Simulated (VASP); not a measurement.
Here is a VASP 6.6.1 calculation.

The input INCAR:

```
SYSTEM = MgSe
  ALGO = Normal
  EDIFF = 1E-7
  ENCUT = 520
  GGA = PS
  ISIF = 2
  ISMEAR = 0
  LASPH = .True.
  LCHARG = .False.
  LREAL = .False.
  LWAVE = .False.
  NBANDS = 11
  NELM = 60
  PREC = Accurate
  SIGMA = 0.05
```

File KPOINTS:

```
k-points
0
Gamma
  8 8 8
  0 0 0
```

Contents of POSCAR:

```
MgSe
1.0
    0.0000000000      2.7255000000      2.7255000000
    2.7255000000      0.0000000000      2.7255000000
    2.7255000000      2.7255000000      0.0000000000
Mg Se
1 1
Direct
    0.0000000000      0.0000000000      0.0000000000
    0.5275178866      0.5275178866      0.4724821134
```

Potentials or basis: VASP PAW PBE potentials, release 64 (Mg, Se).

Command:

```console
$ cat potpaw_PBE.64/Mg/POTCAR potpaw_PBE.64/Se/POTCAR > POTCAR
$ mpirun -np 1 vasp_std > vasp.out
```

Task: What does it give for the largest force?

Result: 0.416 eV/Å.

Task: Estimate the band gap on the k mesh.

Result: 1.77 eV, indirect (least direct gap 2.50 eV).

Stress tensor (GPa, compression positive):
```
-0.25  0.00  0.00
 0.00 -0.25  0.00
 0.00  0.00  1.97
```

Caveat: the PAW data sets were made with another functional, which shifts forces and pressure a little. A k mesh can miss the band edges.

The PBEsol single point behind this (2 atoms in its input) took 20 s on one MPI rank of Intel Xeon 6975P-C (Granite Rapids). The host was shared with other jobs.
